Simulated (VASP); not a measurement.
A run of VASP 6.6.1:

The input INCAR:

```
SYSTEM = Te2W
PREC = Accurate ; ENCUT = 520
EDIFF = 1E-6 ; ISMEAR = 0
SIGMA = 0.02 ; LREAL = .False.
LASPH = .True. ; NELM = 100
ALGO = Fast ; ISIF = 2
LWAVE = .False. ; LCHARG = .False.
GGA = PE ; IVDW = 12
NBANDS = 35
```

Contents of KPOINTS:

```
Automatic mesh
0
Gamma
  9 9 2
  0 0 0
```

Contents of POSCAR:

```
Te2W
1.0
    3.4998763255      0.0000000000      0.0000000000
   -1.7499381628      3.0309818080      0.0000000000
    0.0000000000      0.0000000000     13.7432108610
Te W
4 2
Direct
    0.3333333333      0.6666666667      0.8828349684
    0.6666666667      0.3333333333      0.1171650316
    0.6666666667      0.3333333333      0.3828349684
    0.3333333333      0.6666666667      0.6171650316
    0.3333333333      0.6666666667      0.2500000000
    0.6666666667      0.3333333333      0.7500000000
```

Potentials or basis: VASP PAW PBE potentials, release 64 (Te, W_sv).

Run with:

```console
$ cat potpaw_PBE.64/Te/POTCAR potpaw_PBE.64/W_sv/POTCAR > POTCAR
$ mpirun -np 1 vasp_std > vasp.out
```

Hardware: 1 thread of Intel(R) Xeon(R) 6975P-C (Granite Rapids), with other jobs on the host.

Problem. How long does it take, and how much memory?

Solution. Run time: 71 s on 1 thread of Intel(R) Xeon(R) 6975P-C (Granite Rapids), with other jobs on the host, peak memory 0.34 GiB. Counts: scf iterations 15, k points 24.
